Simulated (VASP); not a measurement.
**Ti3AlN: density of states with optB88-vdW**

Ti3AlN:

```
CELL_PARAMETERS angstrom
3.82189 0.00000 0.00000
0.00000 3.82189 0.00000
0.00000 0.00000 3.82189
ATOMIC_POSITIONS crystal
Ti 0.00000 0.50000 0.50000
Ti 0.50000 0.50000 0.00000
Ti 0.50000 0.00000 0.50000
Al 0.00000 0.00000 0.00000
N 0.50000 0.50000 0.50000
```

The cell comes from a database or a generator and needn't be the stable form of this composition.

The cell isn't the ideal one: volume scaled by 0.8.

```yaml
Program: VASP 6.6.1
Task: density of states
Functional: optB88-vdW
Potentials_or_basis: VASP PAW PBE potentials, release 64 (Ti_sv, Al, N)
Cutoff: 520 eV
k_mesh: 7 × 7 × 7
Occupations: fermi-dirac, width 0.1 eV
Spin: no spin polarisation
k_mesh_for_the_DOS: 11 × 11 × 11
Occupations_for_the_DOS: tetrahedron
Further_INCAR_settings: ALGO = Normal; EDIFF = 1e-06
```

- Valence electrons inside the program's atomic spheres: Ti 10.77; Al 0.94; N 3.99

Levels at points of the mesh, in eV from the Fermi level:
| k point | band 20 | band 21 | band 22 | band 23 | band 24 | band 25 |
| --- | --- | --- | --- | --- | --- | --- |
| (0.00, 0.00, 0.00) | -2.47 | -2.47 | -2.47 | 1.50 | 1.50 | 1.50 |

States per cell in windows of 0.5 eV (zero at the Fermi level; states under -8 eV left out):
```
from (eV)  total  Ti1_d  Ti2_d  Ti3_d  N5_p  Al4_p  Al4_s
     -8.0   0.54   0.03   0.03   0.03  0.12   0.00   0.04
     -7.5   1.88   0.10   0.10   0.10  0.51   0.01   0.11
     -7.0   0.54   0.04   0.04   0.04  0.19   0.00   0.01
     -6.5   1.13   0.09   0.09   0.09  0.29   0.00   0.09
     -6.0   1.55   0.12   0.12   0.12  0.39   0.00   0.15
     -5.5   1.08   0.08   0.08   0.08  0.42   0.00   0.01
     -5.0   0.92   0.06   0.06   0.06  0.38   0.00   0.00
     -4.5   0.55   0.03   0.03   0.03  0.17   0.02   0.00
     -4.0   0.50   0.05   0.05   0.05  0.03   0.04   0.00
     -3.5   1.15   0.12   0.12   0.12  0.04   0.09   0.01
     -3.0   1.65   0.20   0.20   0.20  0.04   0.12   0.00
     -2.5   2.61   0.40   0.40   0.40  0.02   0.18   0.00
     -2.0   0.80   0.15   0.15   0.15  0.01   0.02   0.00
     -1.5   0.92   0.21   0.21   0.21  0.01   0.00   0.00
     -1.0   1.05   0.25   0.25   0.25  0.01   0.00   0.00
     -0.5   1.26   0.30   0.30   0.30  0.02   0.01   0.00
      0.0   3.20   0.77   0.77   0.77  0.09   0.02   0.00
      0.5   1.78   0.42   0.42   0.42  0.04   0.03   0.00
      1.0   1.77   0.42   0.42   0.42  0.04   0.03   0.00
      1.5   1.42   0.39   0.39   0.39  0.01   0.01   0.00
      2.0   0.15   0.04   0.04   0.04  0.00   0.00   0.00
      2.5   0.00   0.00   0.00   0.00  0.00   0.00   0.00
      3.0   0.00   0.00   0.00   0.00  0.00   0.00   0.00
      3.5   0.00   0.00   0.00   0.00  0.00   0.00   0.00
      4.0   0.00   0.00   0.00   0.00  0.00   0.00   0.00
      4.5   0.00   0.00   0.00   0.00  0.00   0.00   0.00
```

Wall time 2.1 min on 1 thread of Intel(R) Xeon(R) Platinum 8375C CPU @ 2.90GHz (Ice Lake), on a shared host, peak memory 0.36 GiB.
